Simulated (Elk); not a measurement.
## GaN under changes of volume

One of the cells (11.444 Å³/atom); the others are scaled copies at fixed shape and fractional positions:

```
Ga N
1.0
     0.00000    2.25350    2.25350
     2.25350    0.00000    2.25350
     2.25350    2.25350    0.00000
Ga N
1 1
Direct
  0.00000 0.00000 0.00000
  0.25000 0.25000 0.25000
```

The cell is a database's computed one.

* Program: Elk 11.2.3 (patched build)
* Functional: LDA
* Potentials or basis: APW+lo converged
* rgkmax: 10
* k mesh: 10 × 10 × 10
* Occupations: fermi-dirac, width 0.05 eV
* Spin: no spin polarisation

```tsv
volume (Å³/atom)	energy over the lowest point (meV/atom)	gap on the mesh (eV)
10.757	5.66	2.14
10.986	0.00	2.00
11.215	?	?
11.444	6.70	1.74
11.673	17.85	1.61
11.902	33.47	1.48
12.131	53.07	1.36
```

Q: What does the run at 11.215 Å³/atom give?

A: Energy over the lowest point 0.58 meV/atom; gap on the mesh 1.87 eV.

Worked out: A Birch-Murnaghan fit of order 3 (a polynomial in V^(-2/3)) to the other rows has its minimum at 11.08 Å³/atom with B0 = V·E''(V) = 202 GPa and B' = 4.4. It gives 0.56 meV/atom at 11.215 Å³/atom, against the run's 0.58. A straight line through the other rows of the gap, of slope -6.49 eV per unit of ln V (its deformation potential), gives 1.87 eV, against the run's 1.87.

Energies are extrapolated to zero smearing.

Caveats: some core charge leaks from the spheres.

Spin-orbit coupling on Ga is left out.

Run times: 7 timed runs behind this (LDA equation of state; inputs of 2 atoms) needed 48 to 59 s of wall time each (median 54 s), on 4 threads of AMD EPYC 9R45 (Zen 5). Launch command: `OMP_NUM_THREADS=4 elk`. The hosts were shared with other jobs, which can slow a run.
